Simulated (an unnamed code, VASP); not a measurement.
MoSe2: VASP beside the unnamed code

```
Se Mo
1.0
     3.28232    0.00000    0.00000
    -1.64116    2.84257    0.00000
     0.00000    0.00000   32.69704
Se Mo
2 1
Direct
  0.33333 0.66667 0.44877
  0.33333 0.66667 0.55123
  0.66667 0.33333 0.50000
```

Alike in both runs: functional PBE; dispersion D3(BJ); k mesh 9 × 9 × 1; occupations gaussian, width 0.02 eV; no spin polarisation.

The unnamed code relaxed the structure, and its values are those at the end. VASP's run is a single point on that final structure, the one shown.

```csv
,VASP,unnamed code
version,VASP 6.6.1,unnamed code
potentials or method,"VASP PAW PBE potentials, release 64 (Se, Mo_sv)","scalar-relativistic, plane waves, PAW"
plane-wave cutoff (eV),520,420
valence electrons in the cell,26,46
```

VASP gave:

| Item | Value |
| --- | --- |
| gap on the k mesh at the Fermi level (eV) | 1.56 |
| least direct gap on the mesh (eV) | 1.56 |
| rms of the force components (eV/Å) | 0.017 |

Task: What did the unnamed code give for the same quantities?

Result: gap on the k mesh at the Fermi level (eV): 1.55; least direct gap on the mesh (eV): 1.55; rms of the force components (eV/Å): 0.000.

The two sets of potentials don't hold the same shells in valence.
